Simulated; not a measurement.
Input and command of a calculation (plane waves; scalar-relativistic PAW potentials unless the input names others):

```yaml
crystal:
  lattice:
    - [0.0, 1.9054476839, 1.9054476839]
    - [1.9054476839, 0.0, 1.9054476839]
    - [1.9054476839, 1.9054476839, 0.0]
  atoms:
    - { symbol: Rh, position: [0.0, 0.0, 0.0] }
basis:
  ecutwfc: "40 Ry/bohr"
kpoints:
  mp_grid: { grid: [20, 20, 20] }
hamiltonian:
  xc: pbe
scf:
  occupations: { method: fermi_dirac, width: 0.15 }
  max_iter: 60
output:
  forces: true
  eigenvalues: true
  stress: true
relax:
  adjacent_minimum: "off"
  f_tol: 0.001
  max_steps: 60
  cell: { stress_tol: 0.02, p_target: 11.0 }
```

```bash
dft run input.yaml --threads 1 --pin off --max-ram 3072MiB --backend cpu --events-out ev --progress --plain --runs-dir out
```

Problem. What is wrong with this input?

Solution. The program refuses it, because of a cutoff in the wrong unit (basis.ecutwfc: 420 → "40 Ry/bohr"). With the sound run's settings it is accepted.

Abridged log:
```
Error: YAML parse error: error: line 9 column 12: unknown unit factor `Ry/bohr`
  --> <input>:9:12
   |
 7 |     - { symbol: Rh, position: [0.0, 0.0, 0.0] }
 8 | basis:
 9 |   ecutwfc: "40 Ry/bohr"
   |            ^ unknown unit factor `Ry/bohr`
10 | kpoints:
11 |   mp_grid: { grid: [20, 20, 20] }
   |
```